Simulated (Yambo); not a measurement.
Here is a Yambo 5.3.0 calculation.

The input bse6.in:

```
optics
bse
bss
rim_cut
em1s
RandQpts= 1000000
RandGvec= 50 RL
Chimod= "HARTREE"
% BndsRnXs
 1 | 38 |
%
NGsBlkXs= 5 Ry
% LongDrXs
 1 | 1 | 1 |
%
BSKmod= "SEX"
BSEmod= "coupling"
BSSmod= "d"
% BSEQptR
 1 | 1 |
%
% BSEBands
 12 | 16 |
%
BSENGexx= 10 Ry
BSENGBlk= 5 Ry
WehCpl
% BEnRange
 0 | 15 | eV
%
% BDmRange
 0.05 | 0.05 | eV
%
BEnSteps= 300
% BLongDir
 1 | 1 | 1 |
%
BSEprop= "abs"
WRbsWF
```

scf.in

```
&CONTROL
  calculation = 'scf'
  prefix = 'pwscf'
  outdir = './tmp'
  pseudo_dir = './pseudo'
/
&SYSTEM
  ibrav = 0
  A = 4.13777675
  nat = 2
  ntyp = 2
  ecutwfc = 90
  nbnd = 20
  occupations = 'smearing'
  smearing = 'fd'
  degauss = 0.00367493
  force_symmorphic = .true.
/
&ELECTRONS
  conv_thr = 4d-10
  electron_maxstep = 120
  mixing_beta = 0.5
/
ATOMIC_SPECIES
Hg   200.5920 Hg.upf
S     32.0600 S.upf
CELL_PARAMETERS alat
   0.0000000000    0.7071067814    0.7071067814
   0.7071067814    0.0000000000    0.7071067814
   0.7071067814    0.7071067814    0.0000000000
ATOMIC_POSITIONS alat
Hg     0.0000000000    0.0000000000    0.0000000000
S      1.0606601722    1.0606601722    1.0606601722
K_POINTS automatic
8 8 8 0 0 0
```

Contents of nscf.in:

```
&CONTROL
  calculation = 'nscf'
  prefix = 'pwscf'
  outdir = './tmp'
  pseudo_dir = './pseudo'
/
&SYSTEM
  ibrav = 0
  A = 4.13777675
  nat = 2
  ntyp = 2
  ecutwfc = 90
  nbnd = 43
  occupations = 'smearing'
  smearing = 'fd'
  degauss = 0.00367493
  force_symmorphic = .true.
/
&ELECTRONS
  conv_thr = 1d-08
  diago_full_acc = .true.
  diago_thr_init = 1d-06
/
ATOMIC_SPECIES
Hg   200.5920 Hg.upf
S     32.0600 S.upf
CELL_PARAMETERS alat
   0.0000000000    0.7071067814    0.7071067814
   0.7071067814    0.0000000000    0.7071067814
   0.7071067814    0.7071067814    0.0000000000
ATOMIC_POSITIONS alat
Hg     0.0000000000    0.0000000000    0.0000000000
S      1.0606601722    1.0606601722    1.0606601722
K_POINTS automatic
4 4 4 0 0 0
```

Potentials or basis: PseudoDojo 0.4 SR PBE stringent.

Command:

```sh
$ OMP_NUM_THREADS=1 pw.x -in scf.in > scf.out
$ OMP_NUM_THREADS=1 pw.x -in nscf.in > nscf.out
$ cd tmp/pwscf.save; p2y; mv SAVE ../..; cd ../..
$ OMP_NUM_THREADS=1 yambo
$ mkdir -p bse6; ln -s $PWD/bse1/ndb.em1s* bse6/
$ mkdir -p bse6; ln -s $PWD/g0w00/ndb.RIM bse6/
$ OMP_NUM_THREADS=1 yambo -F bse6.in -J bse6 -C bse6_out
$ OMP_NUM_THREADS=1 ypp -J bse6 -C bse6_out -e s -b 1
```

Question: Estimate the band gap on the k mesh, mean-field level.

Answer: None (metal or under the smearing width).

Dielectric function (along the field direction of the input):
| energy (eV) | real part | imaginary part |
| --- | --- | --- |
| 0.25 | 11.61 | 0.06 |
| 0.60 | 12.39 | 0.17 |
| 1.00 | 14.74 | 0.47 |
| 1.35 | 20.76 | 1.59 |
| 1.76 | 46.89 | 95.70 |
| 2.11 | -6.06 | 2.99 |
| 2.51 | -4.76 | 30.12 |
| 2.86 | -1.49 | 0.97 |
| 3.26 | 4.62 | 0.93 |
| 3.61 | -0.46 | 16.05 |
| 4.01 | 0.30 | 0.92 |
| 4.36 | 7.14 | 1.75 |
| 4.77 | -5.82 | 2.85 |
| 5.17 | 6.17 | 4.47 |
| 5.52 | -1.99 | 3.96 |
| 5.92 | 1.45 | 2.74 |
| 6.27 | 1.33 | 1.17 |
| 6.67 | -0.02 | 3.20 |
| 7.02 | 2.36 | 6.03 |
| 7.42 | -2.04 | 1.16 |
| 7.78 | -7.15 | 3.50 |
| 8.18 | -3.62 | 2.80 |
| 8.53 | -1.68 | 1.41 |
| 8.93 | -2.53 | 1.96 |
| 9.28 | -0.80 | 0.27 |
| 9.68 | -2.20 | 0.41 |
| 10.08 | -1.07 | 0.07 |
| 10.43 | -0.69 | 0.05 |
| 10.84 | -0.82 | 0.32 |
| 11.19 | -0.44 | 0.03 |
| 11.59 | -0.26 | 0.02 |
| 11.94 | -0.14 | 0.01 |
| 12.34 | -0.03 | 0.01 |
| 12.69 | 0.05 | 0.01 |
| 13.09 | 0.13 | 0.01 |
| 13.44 | 0.18 | 0.01 |
| 13.85 | 0.24 | 0.01 |
| 14.20 | 0.29 | 0.01 |
| 14.60 | 0.34 | 0.01 |
| 15.00 | 0.38 | 0.01 |

Caveat: the k mesh is coarse (spacing up to 0.46 Å⁻¹), so the values aren't converged; the intraband (Drude) term of the metal is left out; the ground state has no gap, which makes the many-body step unreliable; the transitions start from uncorrected Kohn-Sham levels, so peaks lie too low; exciton energies and binding change strongly with the k mesh and aren't converged on this one; spectra need much finer meshes, so this one isn't converged. Spin-orbit coupling is left out, which matters for the levels of Hg.

Timing: the Yambo run behind this (2 atoms in its input) needed 8.6 s of wall time on one thread of Arm Neoverse V1. The host was shared with other jobs, which can slow a run. The ground-state run before it isn't counted.
